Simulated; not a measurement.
# Epitaxial strain in Co: moduli and critical thickness

Level of theory: DFT PBEsol, scalar-relativistic, plane waves, PAW. Settings: 420 eV cutoff, 24×24×8 k-mesh, Gaussian smearing of 0.10 eV, collinear spin.

Reference structure (relaxed):

```
Co
1.0
     2.45521    0.00000    0.00000
    -1.22761    2.12628    0.00000
     0.00000    0.00000    7.96484
Co
4
Direct
  0.00000 0.00000 0.00000
  0.33333 0.66667 0.25000
  0.00000 0.00000 0.50000
  0.66667 0.33333 0.75000
```

The a-b plane is strained alike in both directions, as on a substrate, while c and the atoms relax within the symmetry that the strain leaves. Stress is positive in compression; energies are free energies at the smearing used, per atom. In a metal the modulus and the response of c depend on the k mesh and the smearing, and in simple metals such as Al they can be off by tens of per cent.

| strain (%) | c (Å) | σ in plane (GPa) | ΔE (meV/atom) |
| --- | --- | --- | --- |
| -6.0 | 8.2584 | 45.48 | 156.87 |
| -4.0 | 8.1477 | 27.30 | 65.11 |
| -2.0 | 8.0535 | 12.12 | 15.39 |
| +0.0 | 7.9648 | 0.31 | 0.00 |
| +2.0 | 7.8774 | -9.30 | 12.16 |
| +4.0 | 7.7871 | -16.73 | 46.88 |

Task: Get the biaxial modulus twice, from the stresses and from the energies of the innermost pair.

Result: From stress: M = −Δσ/Δε = (12.12 − (-9.30)) / 0.040 = 536 GPa. Two in-plane directions each store σε/2, so the energy density is Mε²: M = (mean ΔE)/(V ε²) = 13.78 meV / (10.395 Å³ × 0.020²) × 0.16022 GPa Å³/meV = 531 GPa. The two agree.

Task: How well does Mε², with M from the stresses, predict the outermost points?

Result: 125.1 meV predicted against 156.9 computed at -6.0 %; 55.6 meV predicted against 46.9 computed at +4.0 %. Compression costs more than stretching, the usual sign of bonds that stiffen as they shorten.

Task: How does c respond, and up to what thickness can a film with 1 % or 2 % misfit stay coherent on a thick substrate?

Result: c answers with ε_c = −0.55 ε. In an isotropic solid that ratio is 2ν/(1 − ν), so ν = r/(2 + r) = 0.22. A film of thickness h stores Mε²h per area, 53.6 mJ/m² per nm at 1 %. The Matthews–Blakeslee balance for pure edge misfit dislocations, h = b/(8πf(1 + ν)) × (ln(h/b) + 1), with b taken as the in-plane vector a = 2.46 Å, solved by iteration, gives 2.7 nm at f = 1 % and 0.9 nm at 2 %. This is an isotropic estimate in which the moduli cancel; the real Burgers vector, glide system, anisotropy and slow kinetics can shift it by a factor of a few, mostly upward.

Wall-clock times with 4 atoms in the input, where recorded: PBEsol single point, 1.9 min on one thread of Arm Neoverse V1; PBEsol cell relaxation (5 runs), 2.4 to 2.7 min each on one thread of Intel Xeon 6975P-C (Granite Rapids). Launch command: `dft run input.yaml --threads 1 --pin off --max-ram 2560MiB --backend cpu --events-out ev --progress --plain --runs-dir out`. The times give a sense of scale, and aren't a controlled comparison. The hosts were shared, so the times are rough. The program was a development build.
